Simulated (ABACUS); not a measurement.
# CSO under changes of volume

One of the cells (26.051 Å³/atom); the others are scaled copies at fixed shape and fractional positions:

```
S O C
1.0
     2.60072   -3.62786    0.00000
     2.60072    3.62786    0.00000
    -0.93099    0.00000    4.14162
S O C
1 1 1
Direct
  0.31168 0.31168 0.99850
  0.78374 0.78374 0.43643
  0.58039 0.58039 0.24835
```

The cell comes from a database or a generator and needn't be the stable form of this composition.

* Program: ABACUS 3.10.1
* Functional: PBEsol
* Potentials or basis: PseudoDojo NC SR 0.4.1 PBEsol standard
* Cutoff: 1143 eV
* Density cutoff: 4572 eV
* Basis: plane waves
* k mesh: 7 × 7 × 7
* Occupations: fermi-dirac, width 0.05 eV
* Spin: no spin polarisation

```tsv
volume (Å³/atom)	energy over the lowest point (meV/atom)	pressure (GPa)	gap on the mesh (eV)	largest force (eV/Å)
24.488	13.01	3.5	5.04	1.905
25.009	4.12	2.0	4.99	1.259
25.530	0.00	0.6	4.95	0.858
26.051	0.21	-0.7	4.90	1.077
26.572	?	?	?	?
27.093	12.01	-2.9	4.80	2.390
27.614	22.91	-3.8	4.76	3.026
```

**Question.** What does the run at 26.572 Å³/atom give?

**Answer.** Energy over the lowest point 4.33 meV/atom; pressure -1.9 GPa; gap on the mesh 4.85 eV; largest force 1.709 eV/Å.

Worked out: A Birch-Murnaghan fit of order 3 (a polynomial in V^(-2/3)) to the other rows has its minimum at 25.76 Å³/atom with B0 = V·E''(V) = 63 GPa and B' = 3.9 at fixed shape and positions, which overstates the stiffness. It gives 4.33 meV/atom at 26.572 Å³/atom, against the run's 4.33, and -dE/dV = -1.8 GPa, against -1.9. A straight line through the other rows of the gap, of slope -2.35 eV per unit of ln V, gives 4.85 eV, against the run's 4.85.

Energies are extrapolated to zero smearing.

Caveats: an odd mesh through Γ misses points on the zone boundary, where band edges often lie; forces of over 1 eV/Å show positions far from the minimum, so gaps and moduli don't describe the material at rest (some runs).

Time and hardware: 7 timed runs behind this (PBEsol equation of state; inputs of 3 atoms) took 34 to 48 s of wall time each (median 39 s), on 4 MPI ranks of Intel Xeon Platinum 8488C (Sapphire Rapids). Launch command: `OMP_NUM_THREADS=1 mpirun -np 4 abacus > log`. The hosts were shared, so the times are rough.
